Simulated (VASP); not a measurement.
Crystal: CaHBr.

```
CELL_PARAMETERS angstrom
3.85800 0.00000 0.00000
0.00000 3.85800 0.00000
0.00000 0.00000 7.91100
ATOMIC_POSITIONS crystal
Br 0.50000 0.00000 0.33000
Br 0.00000 0.50000 0.67000
Ca 0.50000 0.00000 0.86000
Ca 0.00000 0.50000 0.14000
H 0.50000 0.50000 0.00000
H 0.00000 0.00000 0.00000
```

- Program: VASP 6.6.1
- Task: relaxation of cell and atoms
- Functional: PBEsol
- Potentials or basis: VASP PAW PBE potentials, release 64 (Br, Ca_sv, H)
- Cutoff: 600 eV
- k mesh: 6 × 6 × 4
- Occupations: gaussian, width 0.02 eV
- Spin: no spin polarisation

At the start: pressure -0.6 GPa; volume 19.62 Å³/atom.

Q: Where does the relaxation end?

A: Over 9 steps the energy falls by 38.0 meV/atom and the volume is 19.27 Å³/atom (-1.8 %); space group P4/nmm (No. 129, to 0.05 Å).

Step by step:
```csv
step,energy change (eV),largest force (eV/Å),pressure (GPa),volume (Å³)
1,0.0000,1.1506,-0.59,117.75
2,-0.1371,0.7427,-0.30,116.53
3,-0.2195,0.1287,0.42,114.53
4,-0.2198,0.1036,0.38,114.63
5,-0.2240,0.0722,0.01,115.57
6,-0.2250,0.0509,-0.23,116.24
7,-0.2270,0.0402,-0.09,115.87
8,-0.2278,0.0281,0.07,115.44
9,-0.2280,0.0064,0.01,115.62
```

Final structure:
```
Br Ca H
1.0
     3.80376    0.00000    0.00000
     0.00000    3.80376    0.00000
     0.00000    0.00000    7.99139
Br Ca H
2 2 2
Direct
  0.50000 0.00000 0.32358
  0.00000 0.50000 0.67642
  0.50000 0.00000 0.83993
  0.00000 0.50000 0.16007
  0.50000 0.50000 0.00000
  0.00000 0.00000 0.00000
```

Caveat: the PAW data sets were made with another functional, which shifts forces and pressure a little.

Timing: the PBEsol cell relaxation behind this (6 atoms in its input) took 5 min of wall time on 2 MPI ranks of Intel Xeon Platinum 8259CL (Skylake/Cascade Lake). Command: `mpirun -np 2 vasp_std > vasp.out`. The host was shared with other jobs.
